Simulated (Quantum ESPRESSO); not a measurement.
# B2Ru (Pmmn) in Quantum ESPRESSO: equation of state, part 2 of 2

Quantum ESPRESSO 7.5. Earlier steps stand in the parts before.

## Step 5: Single point, PBEsol, 8.97 Å³/atom

Contents of pw.in:

```
&CONTROL
  calculation = 'scf'
  prefix = 'pwscf'
  outdir = './tmp'
  pseudo_dir = './pseudo'
  tstress = .true.
  disk_io = 'nowf'
/
&SYSTEM
  ibrav = 0
  nat = 6
  ntyp = 2
  ecutwfc = 45
  ecutrho = 360
  nbnd = 31
  occupations = 'smearing'
  smearing = 'fd'
  degauss = 0.00367493
/
&ELECTRONS
  conv_thr = 1.2d-09
  electron_maxstep = 120
  mixing_beta = 0.5
/
ATOMIC_SPECIES
Ru   101.0700 ru_pbesol_v1.2.uspp.F.UPF
B     10.8100 b_pbesol_v1.4.uspp.F.UPF
CELL_PARAMETERS angstrom
   2.8650000000    0.0000000000    0.0000000000
   0.0000000000    4.6450000000    0.0000000000
   0.0000000000    0.0000000000    4.0450000000
ATOMIC_POSITIONS crystal
Ru     0.5000000000    0.5000000000    0.1508000000
Ru     0.0000000000    0.0000000000    0.8492000000
B      0.5000000000    0.6910000000    0.6390000000
B      0.5000000000    0.3090000000    0.6390000000
B      0.0000000000    0.1910000000    0.3610000000
B      0.0000000000    0.8090000000    0.3610000000
K_POINTS automatic
9 6 7 0 0 0
```

Command:

```bash
> OMP_NUM_THREADS=1 mpirun -n 2 pw.x -nk 2 -in pw.in > pw.out
```

Run time: 86 s. Hardware: 2 MPI ranks of Intel Xeon Platinum 8259CL at 2.50GHz (Skylake/Cascade Lake), shared host; peak memory 0.34 GiB.

It converged, with:

```
Free energy            : -5633.6029 eV
Pressure               : -4.9 GPa
Band gap on the k mesh : none (metal or under the smearing width)
```

## Step 6: Single point, PBEsol, 9.15 Å³/atom

Edit pw.in of step 5 so:

```diff
@@ -28,5 +28,5 @@
 CELL_PARAMETERS angstrom
-   2.8650000000    0.0000000000    0.0000000000
-   0.0000000000    4.6450000000    0.0000000000
-   0.0000000000    0.0000000000    4.0450000000
+   2.8839740629    0.0000000000    0.0000000000
+   0.0000000000    4.6757624859    0.0000000000
+   0.0000000000    0.0000000000    4.0717888602
 ATOMIC_POSITIONS crystal
```

Potentials or basis: GBRV 1.5 PBEsol.

Command:

```bash
> OMP_NUM_THREADS=1 mpirun -n 2 pw.x -nk 2 -in pw.in > pw.out
```

Run time: 86 s. Hardware: 2 MPI ranks of Intel Xeon Platinum 8259CL at 2.50GHz (Skylake/Cascade Lake), shared host; peak memory 0.36 GiB.

Results (log left out):

```
Free energy            : -5633.5513 eV
Pressure               : -10.6 GPa
Band gap on the k mesh : none (metal or under the smearing width)
```

## Step 7: Single point, PBEsol, 9.33 Å³/atom

Edit pw.in of step 6 so:

```diff
@@ -28,5 +28,5 @@
 CELL_PARAMETERS angstrom
-   2.8839740629    0.0000000000    0.0000000000
-   0.0000000000    4.6757624859    0.0000000000
-   0.0000000000    0.0000000000    4.0717888602
+   2.9027016919    0.0000000000    0.0000000000
+   0.0000000000    4.7061254307    0.0000000000
+   0.0000000000    0.0000000000    4.0982297885
 ATOMIC_POSITIONS crystal
```

Potentials or basis: GBRV 1.5 PBEsol.

Command:

```bash
> OMP_NUM_THREADS=1 mpirun -n 2 pw.x -nk 2 -in pw.in > pw.out
```

pw.out:

```text
This program is part of the open-source Quantum ESPRESSO suite
     for quantum simulation of materials; please cite
         "P. Giannozzi et al., J. Phys.:Condens. Matter 21 395502 (2009);
         "P. Giannozzi et al., J. Phys.:Condens. Matter 29 465901 (2017);
         "P. Giannozzi et al., J. Chem. Phys. 152 154105 (2020);
     in publications or presentations arising from this work. More details at

     Message from routine setup:
     using ibrav=0 with symmetry is DISCOURAGED, use correct ibrav instead

     K-points division:     npool     =       2
     Subspace diagonalization in iterative solution of the eigenvalue problem:
     a serial algorithm will be used

     G-vector sticks info
     --------------------
     sticks:   dense  smooth     PW     G-vecs:    dense   smooth      PW
     Sum        1401     695    213                43659    15411    2587

     Using Slab Decomposition

     bravais-lattice index     =            0
     lattice parameter (alat)  =       5.4853  a.u.
     unit-cell volume          =     377.7973 (a.u.)^3
     number of atoms/cell      =            6
     number of atomic types    =            2
     number of electrons       =        44.00
     number of Kohn-Sham states=           31
     kinetic-energy cutoff     =      45.0000  Ry
     charge density cutoff     =     360.0000  Ry
     scf convergence threshold =      1.2E-09
     mixing beta               =       0.5000
     number of iterations used =            8  plain     mixing
     Exchange-correlation= SLA  PW   PSX  PSC
                           (   1   4  10   8   0   0   0)

     celldm(1)=   5.485311  celldm(2)=   0.000000  celldm(3)=   0.000000
     celldm(4)=   0.000000  celldm(5)=   0.000000  celldm(6)=   0.000000

     crystal axes: (cart. coord. in units of alat)
               a(1) = (   1.000000   0.000000   0.000000 )
               a(2) = (   0.000000   1.621291   0.000000 )
               a(3) = (   0.000000   0.000000   1.411867 )

     reciprocal axes: (cart. coord. in units 2 pi/alat)
               b(1) = (  1.000000  0.000000  0.000000 )
               b(2) = (  0.000000  0.616792  0.000000 )
               b(3) = (  0.000000  0.000000  0.708282 )

     PseudoPot. # 1 for Ru read from file:
     ru_pbesol_v1.2.uspp.F.UPF
     Pseudo is Ultrasoft + core correction, Zval = 16.0
     Generated by new atomic code, or converted to UPF format
     Using radial grid of  967 points,  6 beta functions with:
                l(1) =   0
                l(2) =   0
                l(3) =   1
                l(4) =   1
                l(5) =   2
                l(6) =   2
     Q(r) pseudized with  8 coefficients,  rinner =    1.300   1.300   1.300
                                                       1.300   1.300

     PseudoPot. # 2 for B  read from file:
     b_pbesol_v1.4.uspp.F.UPF
     Pseudo is Ultrasoft + core correction, Zval =  3.0
     Generated by new atomic code, or converted to UPF format
     Using radial grid of  781 points,  4 beta functions with:
                l(1) =   0
                l(2) =   0
                l(3) =   1
                l(4) =   1
     Q(r) pseudized with  8 coefficients,  rinner =    1.100   1.100   1.100

     atomic species   valence    mass     pseudopotential
     Ru               16.00   101.07000     Ru( 1.00)
     B                 3.00    10.81000     B ( 1.00)

      8 Sym. Ops., with inversion, found ( 4 have fractional translation)

   Cartesian axes

     site n.     atom                  positions (alat units)
         1        Ru     tau(   1) = (   0.5000000   0.8106457   0.2129096  )
         2        Ru     tau(   2) = (   0.0000000   0.0000000   1.1989578  )
         3        B      tau(   3) = (   0.5000000   1.1203124   0.9021832  )
         4        B      tau(   4) = (   0.5000000   0.5009791   0.9021832  )
         5        B      tau(   5) = (   0.0000000   0.3096667   0.5096841  )
         6        B      tau(   6) = (   0.0000000   1.3116248   0.5096841  )

     number of k points=    80  Fermi-Dirac smearing, width (Ry)=  0.0037
                       cart. coord. in units 2pi/alat
        k(    1) = (   0.0000000   0.0000000   0.0000000), wk =   0.0052910
        k(    2) = (   0.0000000   0.0000000   0.1011831), wk =   0.0105820
        k(    3) = (   0.0000000   0.0000000   0.2023662), wk =   0.0105820
        k(    4) = (   0.0000000   0.0000000   0.3035494), wk =   0.0105820
        k(    5) = (   0.0000000   0.1027987   0.0000000), wk =   0.0105820
        k(    6) = (   0.0000000   0.1027987   0.1011831), wk =   0.0211640
[... 72 lines left out ...]
        k(   79) = (   0.4444444  -0.3083961   0.2023662), wk =   0.0211640
        k(   80) = (   0.4444444  -0.3083961   0.3035494), wk =   0.0211640

     Dense  grid:    43659 G-vectors     FFT dimensions: (  36,  54,  48)

     Smooth grid:    15411 G-vectors     FFT dimensions: (  24,  40,  36)

     Initial potential from superposition of free atoms

     starting charge      41.9988, renormalised to      44.0000

     negative rho (up, down):  1.447E-01 0.000E+00
     Starting wfcs are   42 randomized atomic wfcs

     Self-consistent Calculation

     iteration #  1     ecut=    45.00 Ry     beta= 0.50
     Davidson diagonalization with overlap
     ethr =  1.00E-02,  avg # of iterations =  2.2

     negative rho (up, down):  1.471E-01 0.000E+00
[... 85 lines left out ...]
     iteration # 11     ecut=    45.00 Ry     beta= 0.50
     Davidson diagonalization with overlap
     ethr =  1.24E-11,  avg # of iterations =  1.2

     negative rho (up, down):  1.456E-01 0.000E+00

     End of self-consistent calculation

          k = 0.0000 0.0000 0.0000 (  1913 PWs)   bands (ev):

   -56.5911 -56.5654 -26.8651 -26.8315 -26.6415 -26.4380 -26.3864 -26.3298
     3.2002   7.1923   8.1924  10.4066  10.7612  11.8497  12.5557  12.9930
    13.1566  13.8613  13.9093  14.7241  15.1580  15.7682  16.8580  18.4795
    20.5052  20.9301  21.1009  21.6678  22.7710  24.0966  24.2664
[... 549 lines left out ...]
   -56.5566 -56.5566 -26.8276 -26.8276 -26.6509 -26.6509 -26.4784 -26.4784
     7.4506   7.4506   8.4901   8.4901  10.5510  10.5510  12.7096  12.7096
    13.2476  13.2476  14.2506  14.2506  14.3962  14.3962  17.5027  17.5027
    18.2388  18.2388  22.3147  22.3147  23.5429  23.5429  26.0185

     the Fermi energy is    16.8365 ev

!    total energy              =    -414.05191609 Ry
     estimated scf accuracy    <          4.6E-11 Ry
     smearing contrib. (-TS)   =      -0.00090248 Ry
     internal energy E=F+TS    =    -414.05101361 Ry

     The total energy is F=E-TS. E is the sum of the following terms:
     one-electron contribution =    -119.20533393 Ry
     hartree contribution      =      84.68033732 Ry
     xc contribution           =     -63.25714872 Ry
     ewald contribution        =    -316.26886828 Ry

     convergence has been achieved in  11 iterations

     Computing stress (Cartesian axis) and pressure

     negative rho (up, down):  1.456E-01 0.000E+00
          total   stress  (Ry/bohr**3)                   (kbar)     P=     -156.93
  -0.00105327   0.00000000   0.00000000         -154.94        0.00        0.00
   0.00000000  -0.00094603   0.00000000            0.00     -139.17        0.00
   0.00000000   0.00000000  -0.00120098            0.00        0.00     -176.67

=------------------------------------------------------------------------------=
   JOB DONE.
=------------------------------------------------------------------------------=
```

Run time: 68 s. Hardware: 2 MPI ranks of Intel Xeon Platinum 8259CL at 2.50GHz (Skylake/Cascade Lake), shared host; peak memory 0.36 GiB.

Results:

```
Free energy            : -5633.4633 eV
Pressure               : -15.7 GPa
Band gap on the k mesh : none (metal or under the smearing width)
```

## Step 8: Single point, PBEsol, 9.51 Å³/atom

Edit pw.in of step 7 so:

```diff
@@ -28,5 +28,5 @@
 CELL_PARAMETERS angstrom
-   2.9027016919    0.0000000000    0.0000000000
-   0.0000000000    4.7061254307    0.0000000000
-   0.0000000000    0.0000000000    4.0982297885
+   2.9211907362    0.0000000000    0.0000000000
+   0.0000000000    4.7361015602    0.0000000000
+   0.0000000000    0.0000000000    4.1243338667
 ATOMIC_POSITIONS crystal
```

Command:

```bash
> OMP_NUM_THREADS=1 mpirun -n 2 pw.x -nk 2 -in pw.in > pw.out
```

It took 75 s on 2 MPI ranks of Intel Xeon Platinum 8259CL at 2.50GHz (Skylake/Cascade Lake), shared host; peak memory 0.36 GiB.

It converged, with:

```yaml
Free_energy: -5633.3426 eV
Pressure: -20.3 GPa
Band_gap_on_the_k_mesh: none (metal or under the smearing width)
```

## Step 9: Equation of state, PBEsol

Potentials or basis: GBRV 1.5 PBEsol.

This step only gathers the single runs of the series.

Results:

```yaml
Equilibrium_volume: 8.83 Å³/atom
Bulk_modulus_at_fixed_shape_and_positions: 320 GPa
Pressure_derivative_of_the_bulk_modulus: 4.2
```

Energy against volume, from the lowest point:
| volume (Å³/atom) | energy (meV/atom) |
| --- | --- |
| 8.433 | 19.49 |
| 8.613 | 5.60 |
| 8.792 | 0.00 |
| 8.972 | 1.87 |
| 9.151 | 10.47 |
| 9.331 | 25.14 |
| 9.510 | 45.26 |

Caveat: the cell was scaled at fixed shape and fractional positions, which overstates the stiffness of a crystal with free parameters, most of all of layers and chains.
